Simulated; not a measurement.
Runs of the program on LuSb. It takes space group Fm-3m (No. 225, cubic). Conventional cell: a = 6.079 Å, b = 6.079 Å, c = 6.079 Å, α = 90.00°, β = 90.00°, γ = 90.00°. Around Lu (site symmetry m-3m) lie 6 Sb at 3.04 Å. Sb (site symmetry m-3m) has 6 Lu at 3.04 Å as nearest neighbours. The cell is a database's computed one.

```csv
task,level,cell,k mesh,cutoff (eV),smearing,basis error allowed,gap on the mesh (eV),pressure (GPa),relaxed volume (Å³/atom)
single point,PBE,as given,8 × 8 × 8,221,gaussian 0.011 eV,0.001 eV/atom,none,0.5,-
relaxation of cell and atoms,BLYP+D3(BJ),relaxed,8 × 8 × 8,-,fermi-dirac 0.05 eV,0.001 eV/atom,-,0.0,27.00
single point,PBE,as given,8 × 8 × 8,221,gaussian 0.028 eV,0.001 eV/atom,none,0.5,-
relaxation of cell and atoms,BLYP+D4,relaxed,8 × 8 × 8,-,fermi-dirac 0.05 eV,0.001 eV/atom,-,0.0,27.93
single point,PBE,"atoms moved at random, drawn with an rms of 0.05 Å",8 × 8 × 8,226,fermi-dirac 0.05 eV,0.001 eV/atom,none,0.5,-
phonons,PBE,as given,6 × 6 × 6,239,fermi-dirac 0.05 eV,0.001 eV/atom,none,-,-
single point,PBE,as given,8 × 8 × 8,221,fermi-dirac 0.05 eV,0.001 eV/atom,none,0.5,-
single point,PBE,as given,8 × 8 × 8,221,gaussian 0.014 eV,0.001 eV/atom,none,0.5,-
single point,PBE,as given,6 × 6 × 6,186,fermi-dirac 0.04 eV,0.004 eV/atom,none,(a),-
```

Alike in all rows: potentials or basis all-electron LAPW, scalar-relativistic; no spin polarisation.

Task: Fill in the values left out.

Result: (a) 0.6.

Caveats: the k mesh is thin for a metal, which can move the energy by tens of meV per atom (some runs); a metal's response needs a denser mesh (some runs).

A k mesh can miss the band edges, and the runs leave out spin-orbit coupling on Lu, Sb.

A gap of «none» marks a metal or a gap under the smearing width.

Wall times: PBE single point (6 runs, 2 atoms), 5 s to 4.2 min each; BLYP+D4 cell relaxation (2 atoms), 31 s; BLYP+D3(BJ) cell relaxation (2 atoms), 39 s; PBE phonon run, 45 s. They ran on one thread of Arm Neoverse N1 or Arm Neoverse V1. Launch command: `dft run input.yaml --threads 1 --pin off --max-ram 3072MiB --backend cpu --events-out ev --progress --plain --runs-dir out`. Each time covers all that its run computed. The hosts were shared with other jobs. The program was a development build.
